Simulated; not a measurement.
Crystal: LuH2.

```xyz
3
Lattice="0.0000 2.5165 2.5165 2.5165 0.0000 2.5165 2.5165 2.5165 0.0000" Properties=species:S:1:pos:R:3 pbc="T T T"
Lu    0.0000    0.0000    0.0000
H     3.7748    3.7748    3.7748
H     1.2583    1.2583    1.2583
```

Base run:

| Item | Value |
| --- | --- |
| Program | unnamed code |
| Functional | r2SCAN |
| Potentials or basis | built-in PAW |
| Cutoff | 500 eV (not typed: the program's choice for these potentials) |
| k mesh | 9 × 9 × 9 |
| Occupations | fermi-dirac, width 0.05 eV |
| Spin | no spin polarisation |

Its results: band gap on the k mesh none (metal or under the smearing width); pressure -2.2 GPa.

Question: After a change of settings the same cell gave: band gap on the k mesh none (metal or under the smearing width); pressure -2.6 GPa. Which change was it?
A. functional from r2SCAN to BLYP; cutoff from 500 eV (not typed: the program's choice for these potentials) to 420 eV (not typed: the program's choice for these potentials)
B. k mesh from 9 × 9 × 9 to 7 × 7 × 7; spin from no spin polarisation to spin-orbit coupling, no magnetisation; potential files from those of the base run to others of the same set
C. functional from r2SCAN to revPBE; cutoff from 500 eV (not typed: the program's choice for these potentials) to 420 eV (not typed: the program's choice for these potentials)
D. functional from r2SCAN to PBE; cutoff from 500 eV (not typed: the program's choice for these potentials) to 420 eV (not typed: the program's choice for these potentials); occupations from fermi-dirac, width 0.05 eV to gaussian, width 0.015 eV

Answer: B.

Caveats: the PAW data sets come from PBE, with cores solved anew for the run's functional, which leaves a small shift of forces and pressure; spin-orbit coupling is left out, which moves the levels of the heavy elements (some runs).

Wall times with 3 atoms in the input: PBE single point (4 runs), 0.34 to 0.44 s each; BLYP band structure, 0.82 s; revPBE band structure, 1 s; r2SCAN band structure, 1.3 s; r2SCAN band structure with spin-orbit coupling, 8.6 s. They ran on 2 threads of AMD EPYC 9R45 (Zen 5). Launch command: `dft run input.yaml --threads 2 --pin off --max-ram 5632MiB --backend cpu --events-out ev --progress --plain --runs-dir out`. Each time covers all that its run computed. The hosts were shared, and the program was a development build.
